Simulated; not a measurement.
# EuAl2Ge2: a single-point run

Aim: a sound single-point run of EuAl2Ge2. The structure is shown as the input types it.

Method: DFT PBE, scalar-relativistic, plane waves, PAW; settings changed (as first typed).

1 further run of the same task is left out (set aside as unsound or not needed). Runs told in other sessions of the task aren't counted.

**1. The system as given**

Symmetry: P-3m1, No. 164, trigonal system. Conventional cell: a = 4.257 Å, b = 4.257 Å, c = 7.124 Å, α = 90.00°, β = 90.00°, γ = 120.00°. Eu (site symmetry -3m) has 6 Ge at 3.09 Å in its first shell of neighbours. Al (site symmetry 3m) is surrounded by 4 Ge at 2.57 to 2.63 Å. Ge (site symmetry 3m) is surrounded by 4 Al at 2.57 to 2.63 Å and 3 Eu at 3.09 Å.

As a file:

```cif
data_structure
_symmetry_space_group_name_H-M 'P-3m1'
_symmetry_Int_Tables_number 164
_cell_length_a 4.2567
_cell_length_b 4.2567
_cell_length_c 7.1245
_cell_angle_alpha 90.000
_cell_angle_beta 90.000
_cell_angle_gamma 120.000
_cell_volume 111.80
loop_
_atom_site_label
_atom_site_type_symbol
_atom_site_symmetry_multiplicity
_atom_site_Wyckoff_symbol
_atom_site_fract_x
_atom_site_fract_y
_atom_site_fract_z
_atom_site_occupancy
Eu1 Eu 1 a 0.00000 0.00000 0.00000 1
Al1 Al 2 d 0.66667 0.33333 0.63172 1
Ge1 Ge 2 d 0.66667 0.33333 0.26282 1
```

**2. The calculation**

Contents of input.yaml:

```yaml
crystal:
  lattice:
    - [0.0, 0.0, 7.1244790645]
    - [8.5134399437, -5.8e-09, 0.0]
    - [-4.2567199668, 7.3728552677, 0.0]
  atoms:
    - { symbol: Eu, position: [0.0, 0.5, 0.5], spin: 7.39 }
    - { symbol: Eu, position: [0.0, 0.5, 0.0], spin: 7.39 }
    - { symbol: Eu, position: [0.0, 0.0, 0.5], spin: 7.39 }
    - { symbol: Eu, position: [0.0, 0.0, 0.0], spin: 7.39 }
    - { symbol: Al, position: [0.6317183417, 0.1666666667, 0.3333333333] }
    - { symbol: Al, position: [0.6317183417, 0.1666666667, 0.8333333333] }
    - { symbol: Al, position: [0.6317183417, 0.6666666667, 0.3333333333] }
    - { symbol: Al, position: [0.6317183417, 0.6666666667, 0.8333333333] }
    - { symbol: Al, position: [0.3682816583, 0.3333333333, 0.1666666667] }
    - { symbol: Al, position: [0.3682816583, 0.3333333333, 0.6666666667] }
    - { symbol: Al, position: [0.3682816583, 0.8333333333, 0.1666666667] }
    - { symbol: Al, position: [0.3682816583, 0.8333333333, 0.6666666667] }
    - { symbol: Ge, position: [0.2628183976, 0.1666666667, 0.3333333333] }
    - { symbol: Ge, position: [0.2628183976, 0.1666666667, 0.8333333333] }
    - { symbol: Ge, position: [0.2628183976, 0.6666666667, 0.3333333333] }
    - { symbol: Ge, position: [0.2628183976, 0.6666666667, 0.8333333333] }
    - { symbol: Ge, position: [0.7371816024, 0.3333333333, 0.1666666667] }
    - { symbol: Ge, position: [0.7371816024, 0.3333333333, 0.6666666667] }
    - { symbol: Ge, position: [0.7371816024, 0.8333333333, 0.1666666667] }
    - { symbol: Ge, position: [0.7371816024, 0.8333333333, 0.6666666667] }
basis:
  ecutwfc: 420
  xc_grid: 2
kpoints:
  mp_grid: { grid: [3, 3, 3], shift: [0.0, 0.0, 0.0] }
hamiltonian:
  xc: pbe
scf:
  occupations: { method: gaussian, width: 2.0 }
  lower_state_search: "off"
  max_iter: 75
output:
  forces: true
  eigenvalues: true
  stress: true
magnetization:
  spin_polarized: true
```

The run is started by

```
> dft run input.yaml --threads 8 --pin off --max-ram 14336MiB --backend cpu --events-out ev --progress --plain --runs-dir out
```

**Question.** How will this run end, and is anything wrong with its input?

The run converged and reported no error. That alone doesn't make the input a sound one.

The suspect setting: scf.occupations.width is 2.0. The width is far wider than usual, so occupations near the Fermi level are blurred and the entropy term grows.

The test: set scf.occupations.width to 0.05.

Cost: of two timed runs behind this (inputs of 20 atoms), the shorter took 15 s of wall time and the longer 28 s, on 8 threads of Intel Xeon Platinum 8259CL (Skylake/Cascade Lake). Among them: PBE single point, 15 s. The hosts were shared, and the program was a development build.
